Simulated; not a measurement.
**KYO2 under changes of volume**

One of the cells (16.022 Å³/atom); the others are scaled copies at fixed shape and fractional positions:

```xyz
4
Lattice="1.7282 0.9978 6.1941 -1.7282 0.9978 6.1941 0.0000 -1.9956 6.1941" Properties=species:S:1:pos:R:3 pbc="T T T"
Y     0.0000    0.0000    9.2911
K     0.0000    0.0000    0.0000
O     0.0000    0.0000   14.3320
O     0.0000    0.0000    4.2503
```

The cell comes from a database or a generator and needn't be the stable form of this composition.

| Quantity | Value |
| --- | --- |
| Program | unnamed code |
| Functional | revPBE |
| Potentials or basis | built-in PAW |
| Cutoff | 420 eV (not typed: the program's choice for these potentials) |
| k mesh | 9 × 9 × 9 |
| Occupations | cold, width 0.15 eV |
| Spin | spin-orbit coupling, no magnetisation |

```tsv
volume (Å³/atom)	energy over the lowest point (meV/atom)	pressure (GPa)	gap on the mesh (eV)	largest force (eV/Å)
15.061	58.22	12.2	4.23	0.567
15.381	?	?	?	?
15.702	20.63	6.8	4.20	0.258
16.022	9.49	4.4	4.19	0.120
16.343	2.74	2.3	4.17	0.008
16.663	0.00	0.4	4.15	0.126
16.983	0.87	-1.3	4.11	0.236
```

Q: What does the run at 15.381 Å³/atom give?

A: Energy over the lowest point 36.70 meV/atom; pressure 9.3 GPa; gap on the mesh 4.22 eV; largest force 0.406 eV/Å.

Worked out: A Birch-Murnaghan fit of order 3 (a polynomial in V^(-2/3)) to the other rows has its minimum at 16.74 Å³/atom with B0 = V·E''(V) = 92 GPa and B' = 4.3 at fixed shape and positions, which overstates the stiffness. It gives 36.73 meV/atom at 15.381 Å³/atom, against the run's 36.70, and -dE/dV = 9.4 GPa, against 9.3. A parabola through the other rows of the gap, of slope -0.514 eV per unit of ln V there, gives 4.22 eV, against the run's 4.22.

Energies are extrapolated to zero smearing.

Caveats: odd divisions of the mesh miss points on the zone boundary, where band edges often lie, so the gap on the mesh can be too wide; the PAW data sets come from PBE, with cores solved anew for the run's functional, which leaves a small shift of forces and pressure.

A mesh can miss the band edges.

Run times: 7 timed runs behind this (revPBE single point with spin-orbit coupling; inputs of 4 atoms) needed 30 to 35 s of wall time each (median 31 s), on 2 threads of Arm Neoverse N1. Launch command: `dft run input.yaml --threads 2 --pin off --max-ram 5120MiB --backend cpu --events-out ev --progress --plain --runs-dir out`. The hosts were shared with other jobs. The program was a development build.
